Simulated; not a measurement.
BaS: the effect of target pressure

BaS:

```
CELL_PARAMETERS angstrom
0.00000 3.19375 3.19375
3.19375 0.00000 3.19375
3.19375 3.19375 0.00000
ATOMIC_POSITIONS crystal
Ba 0.00000 0.00000 0.00000
S 0.50000 0.50000 0.50000
```

Alike in all runs:

* Program: an electronic-structure code
* Task: relaxation of cell and atoms
* Functional: PBEsol
* Potentials or basis: all-electron LAPW, scalar-relativistic
* Basis error allowed: 0.001 eV/atom
* k mesh: 7 × 7 × 7
* Occupations: fermi-dirac, width 0.05 eV
* Spin: no spin polarisation

Each run relaxes the cell or the atoms first.

```tsv
target pressure	relaxed volume (Å³/atom)	gap on the mesh (eV)
0 GPa	31.74	2.10
5 GPa	?	?
10 GPa	27.25	1.74
20 GPa	24.78	1.34
30 GPa	23.09	0.81
```

Question: What does the run with target pressure 5 GPa give?

Answer: Relaxed volume 29.06 Å³/atom; gap on the mesh 1.93 eV.

Worked out: In Murnaghan's law V^(-B') rises as a straight line in P. The other rows fit best with B' = 3.8, V0 = 31.74 Å³/atom and B0 = 49 GPa, which gives 29.10 Å³/atom at 5 GPa, against the run's 29.06. A parabola through the other rows of the gap on the mesh, of slope -0.0342 eV per GPa there, gives 1.94 eV, against the run's 1.93.

Caveats: spin-orbit coupling is left out, which moves the levels of the heavy elements; an odd mesh through Γ misses points on the zone boundary, where band edges often lie; the volume moved by over 15 % (some runs).

Timing: 5 timed runs behind this (PBEsol cell relaxation; inputs of 2 atoms) took 8.6 to 15 s of wall time each (median 11 s), on one thread of AMD EPYC 7R13 (Zen 3). Launch command: `dft run input.yaml --threads 1 --pin off --max-ram 3072MiB --backend cpu --events-out ev --progress --plain --runs-dir out`. The hosts were shared, so the times are rough. The program was a development build.
